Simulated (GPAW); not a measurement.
# Fe: band structure with SCAN

Fe:

```xyz
2
Lattice="2.4342 0.0000 0.0000 -1.2171 2.1080 0.0000 0.0000 0.0000 3.8419" Properties=species:S:1:pos:R:3 pbc="T T T"
Fe    1.2171    0.7027    2.8815
Fe    0.0000    1.4054    0.9605
```

This isn't the form of Fe at room conditions, which is bcc.

```json
{
  "Program": "GPAW 26.7.0",
  "Task": "band structure",
  "Functional": "SCAN",
  "Potentials or basis": "GPAW PAW data sets (gpaw-data 1.2.1)",
  "Cutoff": "600 eV",
  "Basis": "pw",
  "k mesh": "9 × 9 × 5",
  "Occupations": "fermi-dirac, width 0.05 eV",
  "Spin": "collinear spin, ferromagnetic start",
  "Starting moments": "[3.0, 3.0] μB",
  "Maxiter": "150",
  "Band path": "GMKGALHA,LM,KH",
  "Band points": "60"
}
```

The pressure is 53.4 GPa. The band gap along the path is none (metal or under the smearing width) and the net moment is 5.00 μB per cell. The site moments are Fe +2.52 μB.

Stress tensor (GPa, compression positive):
```
43.68  0.00  0.00
 0.00 43.68  0.00
 0.00  0.00 72.98
```

Levels at the corners of the path, in eV from the Fermi level:
Spin up:
```tsv
point	band 7	band 8	band 9	band 10	band 11	band 12
Γ	-2.77	-2.44	-2.44	-0.80	-0.80	-0.12
M	-2.42	-0.70	-0.46	-0.42	1.71	4.13
K	-2.27	-0.75	-0.75	-0.67	4.95	6.22
Γ	-2.77	-2.44	-2.44	-0.80	-0.80	-0.12
A	-3.38	-3.38	-1.21	-1.21	-1.21	-1.21
L	-1.08	-1.08	-0.55	-0.55	1.67	1.67
H	-2.27	-2.27	-0.58	-0.58	6.48	6.48
A	-3.38	-3.38	-1.21	-1.21	-1.21	-1.21
L	-1.08	-1.08	-0.55	-0.55	1.67	1.67
M	-2.42	-0.70	-0.46	-0.42	1.71	4.13
K	-2.27	-0.75	-0.75	-0.67	4.95	6.22
H	-2.27	-2.27	-0.58	-0.58	6.48	6.48
```
Spin down:
| point | band 3 | band 4 | band 5 | band 6 | band 7 | band 8 | band 9 | band 10 |
| --- | --- | --- | --- | --- | --- | --- | --- | --- |
| Γ | -0.08 | -0.08 | -0.06 | 0.24 | 0.53 | 0.53 | 1.16 | 1.16 |
| M | -3.28 | -2.01 | -0.28 | -0.07 | 0.37 | 3.06 | 3.35 | 3.61 |
| K | -3.02 | -2.79 | -0.60 | -0.60 | 0.88 | 2.68 | 2.68 | 3.29 |
| Γ | -0.08 | -0.08 | -0.06 | 0.24 | 0.53 | 0.53 | 1.16 | 1.16 |
| A | -1.03 | -1.03 | -0.19 | -0.19 | -0.18 | -0.18 | 2.60 | 2.60 |
| L | -2.15 | -2.15 | 0.79 | 0.79 | 1.33 | 1.33 | 3.24 | 3.24 |
| H | -2.34 | -2.34 | -1.46 | -1.46 | 1.17 | 1.17 | 2.87 | 2.87 |
| A | -1.03 | -1.03 | -0.19 | -0.19 | -0.18 | -0.18 | 2.60 | 2.60 |
| L | -2.15 | -2.15 | 0.79 | 0.79 | 1.33 | 1.33 | 3.24 | 3.24 |
| M | -3.28 | -2.01 | -0.28 | -0.07 | 0.37 | 3.06 | 3.35 | 3.61 |
| K | -3.02 | -2.79 | -0.60 | -0.60 | 0.88 | 2.68 | 2.68 | 3.29 |
| H | -2.34 | -2.34 | -1.46 | -1.46 | 1.17 | 1.17 | 2.87 | 2.87 |

Wall time 2.9 min on 1 thread of Arm Neoverse V1 (shared host), peak memory 0.28 GiB.

Caveat: the pressure on the cell as given is tens of GPa; the PAW data sets were made with another functional, which shifts forces and pressure a little.
